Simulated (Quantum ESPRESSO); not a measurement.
# Hf (Im-3m) in Quantum ESPRESSO: a series of runs

Runs on Hf. Level: r2SCAN. Tasks: single point, equation of state.

Program: Quantum ESPRESSO 7.5. These are calculated values, not measurements. Logs are shortened: lines on timing, memory, paths and dates and some standing lists are left out, and cuts for length are marked.

## 1. The crystal as given

The structure is cubic, space group Im-3m (No. 229). The conventional cell has a = 3.610 Å, b = 3.610 Å, c = 3.610 Å, α = 90.00°, β = 90.00°, γ = 90.00°. Hf (site symmetry m-3m) is surrounded by 8 Hf at 3.13 Å.

This isn't the form of Hf at room conditions, which is hcp.

## 2. Single point, r2SCAN, 22.11 Å³/atom

Contents of pw.in:

```
&CONTROL
  calculation = 'scf'
  prefix = 'pwscf'
  outdir = './tmp'
  pseudo_dir = './pseudo'
  tprnfor = .true.
  tstress = .true.
  disk_io = 'nowf'
/
&SYSTEM
  ibrav = 0
  nat = 1
  ntyp = 1
  ecutwfc = 65
  nbnd = 20
  input_dft = 'r2scan'
  occupations = 'smearing'
  smearing = 'fd'
  degauss = 0.00367493
  nosym = .true.
  nr1 = 32
  nr2 = 32
  nr3 = 32
/
&ELECTRONS
  conv_thr = 1d-08
  electron_maxstep = 120
  mixing_beta = 0.5
/
ATOMIC_SPECIES
Hf   178.4900 Hf_ONCV_PBE-1.2.upf
CELL_PARAMETERS angstrom
  -1.7681529262    1.7681529262    1.7681529262
   1.7681529262   -1.7681529262    1.7681529262
   1.7681529262    1.7681529262   -1.7681529262
ATOMIC_POSITIONS crystal
Hf     0.0000000000    0.0000000000    0.0000000000
K_POINTS automatic
8 8 8 0 0 0
```

Potentials or basis: SG15 PBE 1.2.

The run is started by

```console
OMP_NUM_THREADS=1 mpirun -n 2 pw.x -nk 2 -in pw.in > pw.out
```

pw.out:

```text
This program is part of the open-source Quantum ESPRESSO suite
     for quantum simulation of materials; please cite
         "P. Giannozzi et al., J. Phys.:Condens. Matter 21 395502 (2009);
         "P. Giannozzi et al., J. Phys.:Condens. Matter 29 465901 (2017);
         "P. Giannozzi et al., J. Chem. Phys. 152 154105 (2020);
     in publications or presentations arising from this work. More details at

     IMPORTANT: XC functional enforced from input :
     Exchange-correlation= R2SCAN
                           (   0   0   0   0   0 497 498)
     Any further DFT definition will be discarded
     Please, verify this is what you really want

     K-points division:     npool     =       2
     Subspace diagonalization in iterative solution of the eigenvalue problem:
     a serial algorithm will be used

     G-vector sticks info
     --------------------
     sticks:   dense  smooth     PW     G-vecs:    dense   smooth      PW
     Sum         657     657    233                10641    10641    2315

     Using Slab Decomposition

     bravais-lattice index     =            0
     lattice parameter (alat)  =       5.7873  a.u.
     unit-cell volume          =     149.2162 (a.u.)^3
     number of atoms/cell      =            1
     number of atomic types    =            1
     number of electrons       =        26.00
     number of Kohn-Sham states=           20
     kinetic-energy cutoff     =      65.0000  Ry
     charge density cutoff     =     260.0000  Ry
     scf convergence threshold =      1.0E-08
     mixing beta               =       0.5000
     number of iterations used =            8  plain     mixing
     Exchange-correlation= R2SCAN
                           (   0   0   0   0   0 497 498)

     celldm(1)=   5.787344  celldm(2)=   0.000000  celldm(3)=   0.000000
     celldm(4)=   0.000000  celldm(5)=   0.000000  celldm(6)=   0.000000

     crystal axes: (cart. coord. in units of alat)
               a(1) = (  -0.577350   0.577350   0.577350 )
               a(2) = (   0.577350  -0.577350   0.577350 )
               a(3) = (   0.577350   0.577350  -0.577350 )

     reciprocal axes: (cart. coord. in units 2 pi/alat)
               b(1) = ( -0.000000  0.866025  0.866025 )
               b(2) = (  0.866025 -0.000000  0.866025 )
               b(3) = (  0.866025  0.866025  0.000000 )

     PseudoPot. # 1 for Hf read from file:
     Hf_ONCV_PBE-1.2.upf
     Pseudo is Norm-conserving, Zval = 26.0
     Generated using ONCVPSP code by D. R. Hamann
     Using radial grid of  602 points,  8 beta functions with:
                l(1) =   0
                l(2) =   0
                l(3) =   1
                l(4) =   1
                l(5) =   2
                l(6) =   2
                l(7) =   3
                l(8) =   3

     atomic species   valence    mass     pseudopotential
     Hf               26.00   178.49000     Hf( 1.00)

     No symmetry found

   Cartesian axes

     site n.     atom                  positions (alat units)
         1        Hf     tau(   1) = (   0.0000000   0.0000000   0.0000000  )

     number of k points=   260  Fermi-Dirac smearing, width (Ry)=  0.0037

     Number of k-points >= 100: set verbosity='high' to print them.

     Dense  grid:    10641 G-vectors     FFT dimensions: (  32,  32,  32)

     WARNING: libxc functional with ID  497 depends
      on external parameters: check the user_guide of
      QE if you need to modify them or to check their
      default values.

     WARNING: libxc functional with ID  498 depends
      on external parameters: check the user_guide of
      QE if you need to modify them or to check their
      default values.

     Initial potential from superposition of free atoms

     starting charge      25.8785, renormalised to      26.0000
     Starting wfcs are random

     Self-consistent Calculation

     iteration #  1     ecut=    65.00 Ry     beta= 0.50
     Davidson diagonalization with overlap
     ethr =  1.00E-02,  avg # of iterations =  9.8

     total energy              =    -445.94751540 Ry
     estimated scf accuracy    <      58.70536632 Ry

     iteration #  2     ecut=    65.00 Ry     beta= 0.50
     Davidson diagonalization with overlap
     ethr =  1.00E-02,  avg # of iterations =  1.0

     total energy              =    -446.15955397 Ry
     estimated scf accuracy    <      18.58631963 Ry

     iteration #  3     ecut=    65.00 Ry     beta= 0.50
     Davidson diagonalization with overlap
     ethr =  1.00E-02,  avg # of iterations =  1.0

     total energy              =    -446.17173875 Ry
     estimated scf accuracy    <       0.12944762 Ry

     iteration #  4     ecut=    65.00 Ry     beta= 0.50
     Davidson diagonalization with overlap
     ethr =  4.98E-04,  avg # of iterations =  1.1

     total energy              =    -446.17274500 Ry
     estimated scf accuracy    <       0.00981988 Ry

     iteration #  5     ecut=    65.00 Ry     beta= 0.50
     Davidson diagonalization with overlap
     ethr =  3.78E-05,  avg # of iterations =  1.7

     total energy              =    -446.17285229 Ry
     estimated scf accuracy    <       0.00392788 Ry

     iteration #  6     ecut=    65.00 Ry     beta= 0.50
     Davidson diagonalization with overlap
     ethr =  1.51E-05,  avg # of iterations =  1.2

     total energy              =    -446.17286739 Ry
     estimated scf accuracy    <       0.00005627 Ry

     iteration #  7     ecut=    65.00 Ry     beta= 0.50
     Davidson diagonalization with overlap
     ethr =  2.16E-07,  avg # of iterations =  2.3

     total energy              =    -446.17286845 Ry
     estimated scf accuracy    <       0.00002601 Ry

     iteration #  8     ecut=    65.00 Ry     beta= 0.50
     Davidson diagonalization with overlap
     ethr =  1.00E-07,  avg # of iterations =  1.0

     total energy              =    -446.17286844 Ry
     estimated scf accuracy    <       0.00005061 Ry

     iteration #  9     ecut=    65.00 Ry     beta= 0.50
     Davidson diagonalization with overlap
     ethr =  1.00E-07,  avg # of iterations =  1.0

     total energy              =    -446.17286870 Ry
     estimated scf accuracy    <       0.00000145 Ry

     iteration # 10     ecut=    65.00 Ry     beta= 0.50
     Davidson diagonalization with overlap
     ethr =  5.58E-09,  avg # of iterations =  1.0

     total energy              =    -446.17286871 Ry
     estimated scf accuracy    <       0.00000043 Ry

     iteration # 11     ecut=    65.00 Ry     beta= 0.50
     Davidson diagonalization with overlap
     ethr =  1.66E-09,  avg # of iterations =  1.0

     total energy              =    -446.17286871 Ry
     estimated scf accuracy    <       0.00000024 Ry

     iteration # 12     ecut=    65.00 Ry     beta= 0.50
     Davidson diagonalization with overlap
     ethr =  9.09E-10,  avg # of iterations =  1.0

     total energy              =    -446.17286871 Ry
     estimated scf accuracy    <       0.00000002 Ry

     iteration # 13     ecut=    65.00 Ry     beta= 0.50
     Davidson diagonalization with overlap
     ethr =  8.18E-11,  avg # of iterations =  1.0

     End of self-consistent calculation

     Number of k-points >= 100: set verbosity='high' to print the bands.

     the Fermi energy is    23.5660 ev

!    total energy              =    -446.17286871 Ry
     estimated scf accuracy    <          1.7E-09 Ry
     smearing contrib. (-TS)   =      -0.00103376 Ry
     internal energy E=F+TS    =    -446.17183495 Ry

     The total energy is F=E-TS. E is the sum of the following terms:
     one-electron contribution =    -143.21707095 Ry
     hartree contribution      =     102.45671190 Ry
     xc contribution           =     -37.27578480 Ry
     ewald contribution        =    -368.13569110 Ry

     convergence has been achieved in  13 iterations

     Forces acting on atoms (cartesian axes, Ry/au):

     atom    1 type  1   force =     0.00000000    0.00000000    0.00000000

     Total force =     0.000000     Total SCF correction =     0.000018

     Computing stress (Cartesian axis) and pressure

          total   stress  (Ry/bohr**3)                   (kbar)     P=      -69.30
  -0.00047108   0.00000000  -0.00000000          -69.30        0.00       -0.00
   0.00000000  -0.00047108   0.00000000            0.00      -69.30        0.00
  -0.00000000   0.00000000  -0.00047108           -0.00        0.00      -69.30

=------------------------------------------------------------------------------=
   JOB DONE.
=------------------------------------------------------------------------------=
```

Run time: 2.6 min. Hardware: 2 MPI ranks of Arm Neoverse V1, shared host; peak memory 0.22 GiB.

Results:

```yaml
Free_energy: -6070.4911 eV
Pressure: -6.9 GPa
Band_gap_on_the_k_mesh: none (metal or under the smearing width)
```

Caveat: the potentials were made for another functional, which shifts forces and pressure.

## 3. Single point, r2SCAN, 22.58 Å³/atom

pw.in: that of step 2 with these lines changed.

```diff
@@ -32,5 +32,5 @@
 CELL_PARAMETERS angstrom
-  -1.7681529262    1.7681529262    1.7681529262
-   1.7681529262   -1.7681529262    1.7681529262
-   1.7681529262    1.7681529262   -1.7681529262
+  -1.7806051177    1.7806051177    1.7806051177
+   1.7806051177   -1.7806051177    1.7806051177
+   1.7806051177    1.7806051177   -1.7806051177
 ATOMIC_POSITIONS crystal
```

Potentials or basis: SG15 PBE 1.2.

The run is started by

```console
OMP_NUM_THREADS=1 mpirun -n 2 pw.x -nk 2 -in pw.in > pw.out
```

It took 2.7 min on 2 MPI ranks of Arm Neoverse V1, shared host; peak memory 0.22 GiB.

The run converged. Its results:

```
Free energy            : -6070.4682 eV
Pressure               : -8.8 GPa
Band gap on the k mesh : none (metal or under the smearing width)
```

Caveat: the potentials were made for another functional, which shifts forces and pressure.

## 4. Single point, r2SCAN, 23.05 Å³/atom

pw.in: that of step 3 with these lines changed.

```diff
@@ -32,5 +32,5 @@
 CELL_PARAMETERS angstrom
-  -1.7806051177    1.7806051177    1.7806051177
-   1.7806051177   -1.7806051177    1.7806051177
-   1.7806051177    1.7806051177   -1.7806051177
+  -1.7928855410    1.7928855410    1.7928855410
+   1.7928855410   -1.7928855410    1.7928855410
+   1.7928855410    1.7928855410   -1.7928855410
 ATOMIC_POSITIONS crystal
```

The run is started by

```console
OMP_NUM_THREADS=1 mpirun -n 2 pw.x -nk 2 -in pw.in > pw.out
```

It took 2.6 min on 2 MPI ranks of Arm Neoverse V1, shared host; peak memory 0.22 GiB.

The run converged. Its results:

| Quantity | Value |
| --- | --- |
| Free energy | -6070.4400 eV |
| Pressure | -10.5 GPa |
| Band gap on the k mesh | none (metal or under the smearing width) |

Caveat: the potentials were made for another functional, which shifts forces and pressure.

## 5. Single point, r2SCAN, 23.52 Å³/atom

pw.in: that of step 4 with these lines changed.

```diff
@@ -32,5 +32,5 @@
 CELL_PARAMETERS angstrom
-  -1.7928855410    1.7928855410    1.7928855410
-   1.7928855410   -1.7928855410    1.7928855410
-   1.7928855410    1.7928855410   -1.7928855410
+  -1.8050000000    1.8050000000    1.8050000000
+   1.8050000000   -1.8050000000    1.8050000000
+   1.8050000000    1.8050000000   -1.8050000000
 ATOMIC_POSITIONS crystal
```

The run is started by

```console
OMP_NUM_THREADS=1 mpirun -n 2 pw.x -nk 2 -in pw.in > pw.out
```

Run time: 2.6 min. Hardware: 2 MPI ranks of Arm Neoverse V1, shared host; peak memory 0.22 GiB.

It converged, with:

| Quantity | Value |
| --- | --- |
| Free energy | -6070.4071 eV |
| Pressure | -12.0 GPa |
| Band gap on the k mesh | none (metal or under the smearing width) |

Caveat: the potentials were made for another functional, which shifts forces and pressure.

## 6. Single point, r2SCAN, 23.99 Å³/atom

pw.in: that of step 5 with these lines changed.

```diff
@@ -32,5 +32,5 @@
 CELL_PARAMETERS angstrom
-  -1.8050000000    1.8050000000    1.8050000000
-   1.8050000000   -1.8050000000    1.8050000000
-   1.8050000000    1.8050000000   -1.8050000000
+  -1.8169539908    1.8169539908    1.8169539908
+   1.8169539908   -1.8169539908    1.8169539908
+   1.8169539908    1.8169539908   -1.8169539908
 ATOMIC_POSITIONS crystal
```

Potentials or basis: SG15 PBE 1.2.

The run is started by

```console
OMP_NUM_THREADS=1 mpirun -n 2 pw.x -nk 2 -in pw.in > pw.out
```

It took 2.8 min on 2 MPI ranks of Arm Neoverse V1, shared host; peak memory 0.22 GiB.

Results (log left out):

```yaml
Free_energy: -6070.3702 eV
Pressure: -13.3 GPa
Band_gap_on_the_k_mesh: none (metal or under the smearing width)
```

Caveat: the potentials were made for another functional, which shifts forces and pressure.

## 7. Single point, r2SCAN, 24.46 Å³/atom

pw.in: that of step 6 with these lines changed.

```diff
@@ -32,5 +32,5 @@
 CELL_PARAMETERS angstrom
-  -1.8169539908    1.8169539908    1.8169539908
-   1.8169539908   -1.8169539908    1.8169539908
-   1.8169539908    1.8169539908   -1.8169539908
+  -1.8287527239    1.8287527239    1.8287527239
+   1.8287527239   -1.8287527239    1.8287527239
+   1.8287527239    1.8287527239   -1.8287527239
 ATOMIC_POSITIONS crystal
```

The run is started by

```console
OMP_NUM_THREADS=1 mpirun -n 2 pw.x -nk 2 -in pw.in > pw.out
```

Run time: 2.8 min. Hardware: 2 MPI ranks of Arm Neoverse V1, shared host; peak memory 0.22 GiB.

Results (log left out):

- Free energy: -6070.3298 eV
- Pressure: -14.4 GPa
- Band gap on the k mesh: none (metal or under the smearing width)

Caveat: the potentials were made for another functional, which shifts forces and pressure.

## 8. Single point, r2SCAN, 24.93 Å³/atom

pw.in: that of step 7 with these lines changed.

```diff
@@ -32,5 +32,5 @@
 CELL_PARAMETERS angstrom
-  -1.8287527239    1.8287527239    1.8287527239
-   1.8287527239   -1.8287527239    1.8287527239
-   1.8287527239    1.8287527239   -1.8287527239
+  -1.8404011445    1.8404011445    1.8404011445
+   1.8404011445   -1.8404011445    1.8404011445
+   1.8404011445    1.8404011445   -1.8404011445
 ATOMIC_POSITIONS crystal
```

The run is started by

```console
OMP_NUM_THREADS=1 mpirun -n 2 pw.x -nk 2 -in pw.in > pw.out
```

Run time: 2.7 min. Hardware: 2 MPI ranks of Arm Neoverse V1, shared host; peak memory 0.22 GiB.

Results (log left out):

```yaml
Free_energy: -6070.2863 eV
Pressure: -15.3 GPa
Band_gap_on_the_k_mesh: none (metal or under the smearing width)
```

Caveat: the potentials were made for another functional, which shifts forces and pressure.

## 9. Equation of state, r2SCAN

Potentials or basis: SG15 PBE 1.2.

This step only gathers the single runs of the series.

What came out:

* Equilibrium volume: 20.82 Å³/atom (rough: see the caveat)
* Bulk modulus: 131 GPa (rough)

Energy against volume, from the lowest point:
| volume (Å³/atom) | energy (meV/atom) |
| --- | --- |
| 22.112 | 0.00 |
| 22.582 | 22.94 |
| 23.052 | 51.17 |
| 23.523 | 84.04 |
| 23.993 | 120.93 |
| 24.464 | 161.34 |
| 24.934 | 204.83 |

Caveat: the potentials were made for another functional, which shifts forces and pressure; the minimum lies near or beyond the end of the volumes run.
